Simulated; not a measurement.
## SnTe: the effect of functional

SnTe:

```
Te Sn
1.0
     3.98128    0.00000    0.00000
     0.00000    3.98128    0.00000
     0.00000    0.00000    3.98128
Te Sn
1 1
Cartesian
  1.9906 1.9906 1.9906
  0.0000 0.0000 0.0000
```

Measurements of this composition are mostly on another form, of space group No. 225.

The cell isn't the ideal one: volume scaled by 1.06.

Alike in all runs:

| Item | Value |
| --- | --- |
| Program | unnamed code |
| Task | single point |
| Potentials or basis | all-electron LAPW, scalar-relativistic |
| Cutoff | 144 eV (chosen from the basis error) |
| Basis error allowed | 0.001 eV/atom |
| k mesh | 7 × 7 × 7 |
| Occupations | fermi-dirac, width 0.05 eV |
| Spin | no spin polarisation |

Question: One run gave: pressure -2.7 GPa. Which functional did it use?
A. PBEsol
B. LDA
C. r2SCAN

Answer: C.

```tsv
functional	pressure (GPa)
LDA	-5.9
PBEsol	-5.1
r2SCAN	-2.7
```

Runs at the PBE level aren't shown here.

Wall time of the runs with 2 atoms in the input: LDA single point, 3.6 s; PBEsol single point, 3.6 s; r2SCAN single point, 5.5 s. They ran on one thread of Intel Xeon 6975P-C (Granite Rapids). Each time covers all that its run computed. The hosts were shared, and the program was a development build.
